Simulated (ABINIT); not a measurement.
**Fe in ABINIT: the effect of functional**

Fe:

```
CELL_PARAMETERS angstrom
-1.44300 1.44300 1.44300
1.44300 -1.44300 1.44300
1.44300 1.44300 -1.44300
ATOMIC_POSITIONS crystal
Fe 0.00000 0.00000 0.00000
```

Alike in all runs:

```yaml
Program: ABINIT 10.8.3 (patched build)
Task: band structure
Potentials_or_basis: JTH PAW PBE v2.0
Cutoff: 844 eV
k_mesh: 13 × 13 × 13
Occupations: fermi-dirac, width 0.05 eV
Spin: collinear spin, ferromagnetic start
Starting_moments: "[3.0] μB"
```

```tsv
functional	pressure (GPa)	moment (μB)
PBE	-10.6	2.26
LDA	?	?
PBEsol	-18.6	2.27
RPBE	-4.9	2.31
AM05	-18.0	2.34
revPBE	-6.4	2.30
PW91	-11.2	2.23
```

**Question.** What does the run with functional LDA give?

**Answer.** Pressure -25.9 GPa; moment 2.22 μB.

Caveats: the PAW data sets were made with another functional, which shifts forces and pressure a little (some runs).

Run times: 7 timed runs behind this needed 52 s to 1.8 min of wall time each (median 54 s), on one thread of Arm Neoverse V2. The hosts were shared with other jobs, which can slow a run.
